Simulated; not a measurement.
The system is Ta.

```xyz
2
Lattice="2.9004 0.0000 0.0000 -1.4502 2.5118 0.0000 0.0000 0.0000 5.1663" Properties=species:S:1:pos:R:3 pbc="T T T"
Ta    0.0000    1.6745    1.2916
Ta    1.4502    0.8373    3.8747
```

This isn't the form of Ta at room conditions, which is bcc.

| Item | Value |
| --- | --- |
| Program | unnamed code |
| Task | relaxation of cell and atoms |
| Functional | RPBE |
| Dispersion | D3(BJ) |
| Potentials or basis | built-in PAW |
| Cutoff | 420 eV (not typed: the program's choice for these potentials) |
| k mesh | 11 × 11 × 5 |
| Occupations | fermi-dirac, width 0.05 eV |
| Spin | no spin polarisation |

At the start: volume 18.82 Å³/atom.

How do energy, volume and symmetry change on relaxing?

It ends after 8 steps and the volume is 15.51 Å³/atom (-17.6 %); space group P6_3/mmc (No. 194, to 0.05 Å).

Step by step:
```csv
step,energy change (eV),largest force (eV/Å),volume (Å³)
1,0.0000,0.0000,37.64
2,-0.8356,0.0000,32.83
3,-0.9170,0.0000,30.55
4,-0.9230,0.0000,31.05
5,-0.9231,0.0000,31.02
6,-0.9217,0.0000,31.02
7,-0.9217,0.0000,31.01
8,-0.9217,0.0000,31.01
```

Final structure:
```
Ta
1.0
     2.73968    0.00000    0.00000
    -1.36984    2.37263    0.00000
     0.00000    0.00000    4.77081
Ta
2
Direct
  0.33333 0.66667 0.25000
  0.66667 0.33333 0.75000
```

Caveat: the volume moved by over 15 %; the plane-wave basis is chosen anew once the cell has moved, so the energies of steps on either side of that aren't comparable; pairwise dispersion overbinds metals, which lowers pressure and volume; the PAW data sets come from PBE, with cores solved anew for the run's functional, which leaves a small shift of forces and pressure.

The RPBE+D3(BJ) cell relaxation behind this (2 atoms in its input) took 17 s of wall time on 2 threads of Intel Xeon at 2.5 GHz (Skylake/Cascade Lake), with a peak memory of 0.35 GiB. The command was `dft run input.yaml --threads 2 --pin off --max-ram 5632MiB --backend cpu --events-out ev --progress --plain --runs-dir out`. The host was shared, and the program was a development build.
